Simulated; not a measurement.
Input and command of a plane-wave DFT calculation:

```yaml
crystal:
  lattice:
    - [0.0, 3.2763183196, 3.2763183196]
    - [3.2763183196, 0.0, 3.2763183196]
    - [3.2763183196, 3.2763183196, 0.0]
  atoms:
    - { symbol: Ti, position: [0.5, 0.5, 0.5] }
    - { symbol: Ti, position: [0.75, 0.75, 0.75] }
    - { symbol: Co, position: [0.0813879673, 0.0813879673, 0.2122240654] }
    - { symbol: Co, position: [0.625, 0.125, 0.0813879673] }
    - { symbol: Co, position: [0.1686120327, 0.1686120327, 0.625] }
    - { symbol: Co, position: [0.125, 0.625, 0.0813879673] }
basis:
  ecutwfc: 420
kpoints:
  mp_grid: { grid: [12, 12, 12] }
hamiltonian:
  xc: pbesol
scf:
  occupations: { method: gaussian, width: 0.15 }
output:
  forces: true
  stress: true
  eigenvalues: true
```

```bash
dft run input.yaml --threads 2 --pin off --max-ram 5120MiB --backend cpu --events-out ev --progress --plain --runs-dir out
```

Processor: Arm Neoverse V1, 2 threads, on a host shared with other jobs.

**Question.** Estimate time, memory and problem size.

**Answer.** About 56 s on 2 threads of Arm Neoverse V1, with other jobs on the host, peak memory 0.97 GiB. It solves 56 bands at 280 k points (the mesh reduced by symmetry) with about 1363 plane waves, in 8 SCF iterations.
